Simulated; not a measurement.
## PdCu and the effect of the pressure

The cell as given:

It takes space group Pm-3m (No. 221, cubic). The conventional cell has a = 2.988 Å, b = 2.988 Å, c = 2.988 Å, α = 90.00°, β = 90.00°, γ = 90.00°. Pd (site symmetry m-3m) is surrounded by 8 Cu at 2.59 Å. Around Cu (site symmetry m-3m) lie 8 Pd at 2.59 Å.

Kept alike: task relaxation of cell and atoms; functional PBEsol; k mesh 9 × 9 × 9; occupations fermi-dirac, width 0.05 eV; no spin polarisation. Program: an electronic-structure code, all-electron LAPW, scalar-relativistic. The mesh is that of the run's cell of 2 atoms. No spin-orbit coupling.

| pressure, P (GPa) | volume (Å³/atom) |
| --- | --- |
| 0 | 12.991 |
| 5 | 12.667 |
| 10 | 12.386 |
| 20 | 11.915 |
| 30 | 11.529 |

The relaxations keep at least the cell's symmetry (Pm-3m). For a metal such a mesh leaves the last digits unconverged. The runs follow the start's structure, whether or not it is the stable one at these pressures.

The volume falls from 12.991 to 11.529 Å³/atom between 0 and 30 GPa. The volume falls ever more slowly, since the solid stiffens under load. At the pressures aimed at, which the runs meet within some tenths of a GPa, the step from 0 to 5 GPa gives a mean bulk modulus near 198 GPa, the last step 304 GPa.

Time and hardware: 5 timed runs behind this (PBEsol cell relaxation; inputs of 2 atoms) needed 25 to 38 s of wall time each (median 31 s), on one thread of Arm Neoverse V2. Launch command: `dft run input.yaml --threads 1 --pin off --max-ram 3072MiB --backend cpu --events-out ev --progress --plain --runs-dir out`. The hosts were shared with other jobs. The program was a development build.
